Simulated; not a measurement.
Set up this calculation, as the native input.

* Task: band structure
* Functional: RPBE
* Potentials or basis: built-in PAW
* Cutoff: 420 eV (not typed: the program's choice for these potentials)
* k mesh: 5 × 5 × 5
* Occupations: fermi-dirac, width 0.05 eV
* Spin: no spin polarisation
* Path: [["G", "X", "M", "G", "R", "X"], ["M", "R"]]
* Points for each segment of the path: 14

The system is Sr3SnO.

```
Sn Sr O
1.0
     5.12000    0.00000    0.00000
     0.00000    5.12000    0.00000
     0.00000    0.00000    5.12000
Sn Sr O
1 3 1
Direct
  0.00000 0.00000 0.00000
  0.50000 0.50000 0.00000
  0.50000 0.00000 0.50000
  0.00000 0.50000 0.50000
  0.50000 0.50000 0.50000
```

These files were run (other wordings do the same):

input.yaml

```yaml
crystal:
  lattice:
    - [5.12, 0.0, 0.0]
    - [0.0, 5.12, 0.0]
    - [0.0, 0.0, 5.12]
  atoms:
    - { symbol: Sn, position: [0.0, 0.0, 0.0] }
    - { symbol: Sr, position: [0.5, 0.5, 0.0] }
    - { symbol: Sr, position: [0.5, 0.0, 0.5] }
    - { symbol: Sr, position: [0.0, 0.5, 0.5] }
    - { symbol: O, position: [0.5, 0.5, 0.5] }
hamiltonian:
  xc: rpbe
  pseudopotentials: { kind: paw }
kpoints:
  mp_grid: { grid: [5, 5, 5] }
  band_path:
    path:
      - [[0.0, 0.0, 0.0], [0.0, 0.5, 0.0], [0.5, 0.5, 0.0], [0.0, 0.0, 0.0], [0.5, 0.5, 0.5], [0.0, 0.5, 0.0]]
      - [[0.5, 0.5, 0.0], [0.5, 0.5, 0.5]]
    npoints: 14
scf:
  occupations: { method: fermi_dirac, width: 0.05 }
  n_extra_bands: 12
output:
  forces: true
  stress: true
  eigenvalues: true
  fatbands: false
  write_density: true
  write_potential: true
  elf: true
  volumetric_format: npy
```

Potentials or basis: built-in PAW.

Launch:

```bash
$ dft run input.yaml --threads 2 --pin off --max-ram 5632MiB --backend cpu --events-out ev --progress --plain --runs-dir out
```

Results of the run:

The pressure is 3.3 GPa and the band gap on the k mesh is none (metal or under the smearing width).

Caveat: spin-orbit coupling is left out, which moves the levels of the heavy elements; the PAW data sets come from PBE, with cores solved anew for the run's functional, which leaves a small shift of forces and pressure.

Run time: 17 s on 2 threads of Intel(R) Xeon(R) Processor @ 2.50GHz (Skylake/Cascade Lake), with other jobs on the host, peak memory 0.52 GiB.
